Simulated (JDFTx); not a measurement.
Runs of JDFTx 1.7.0 (patched build) on BiBrO. Symmetry: P4/nmm, No. 129, tetragonal system. The conventional cell has a = 3.916 Å, b = 3.916 Å, c = 8.077 Å, α = 90.00°, β = 90.00°, γ = 90.00°. Around Bi (site symmetry 4mm) lie 4 O at 2.32 Å. Around Br (site symmetry 4mm) lie 4 Bi at 3.18 Å and 4 O at 3.42 Å. Around O (site symmetry -4m2) lie 4 Bi at 2.32 Å. 

| task | level | potentials or basis | cell | band ratio of the Davidson solver | max SCF steps | SCF threshold on the energy | solver of the electrons | further solve for the empty bands | gap on the mesh (eV) | pressure (GPa) | relaxed volume (Å³/atom) | largest force (eV/Å) |
| --- | --- | --- | --- | --- | --- | --- | --- | --- | --- | --- | --- | --- |
| single point | LDA | PseudoDojo-SR-LDA-0.4.1-standard with smoothed tails | as given | - | 100 | 1e-09 Ha | scf | yes | 2.09 | -2.2 | - | 0.21 |
| relaxation of cell and atoms | LDA | PseudoDojo-SR-LDA-0.4.1-standard with smoothed tails | relaxed | - | 100 | 1e-09 Ha | scf | no | 2.06 | 0.0 | 19.70 | - |
| relaxation of cell and atoms | PBEsol | PseudoDojo-SR-PBEsol-0.4.1-standard with smoothed tails | relaxed | - | 100 | 1e-09 Ha | scf | no | (a) | 0.0 | (c) | - |
| single point | PBEsol | PseudoDojo-SR-PBEsol-0.4.1-standard with smoothed tails | as given | - | 100 | 1e-09 Ha | scf | yes | (b) | 0.4 | - | 0.29 |

Alike in all rows: no spin polarisation; k mesh 3 × 3 × 2; cutoff (eV) 1143; smearing fermi-dirac 0.05 eV; the mesh is coarse, so values aren't converged.

Fill in the values left out.

(a) 2.11; (b) 2.12; (c) 20.89.

Caveats: all runs use coarse meshes; spin-orbit coupling is left out, which as a rule narrows the gap of such compounds by several tenths of an eV; an odd mesh through Γ misses points on the zone boundary, where band edges often lie.

A k mesh can miss the band edges, and the runs leave out spin-orbit coupling on Bi, Br.

Not every run made on this cell is shown here.

Wall-clock times with 6 atoms in the input: PBEsol single point, 85 s; LDA single point, 1.7 min; PBEsol cell relaxation, 15 min; LDA cell relaxation, 18 min. They ran on 2 threads of Arm Neoverse V1 or Arm Neoverse V2. Launch command: `jdftx -c 2 -i BiBrO.in -o BiBrO.out`. Each time covers all that its run computed. The hosts were shared with other jobs, which can slow a run.
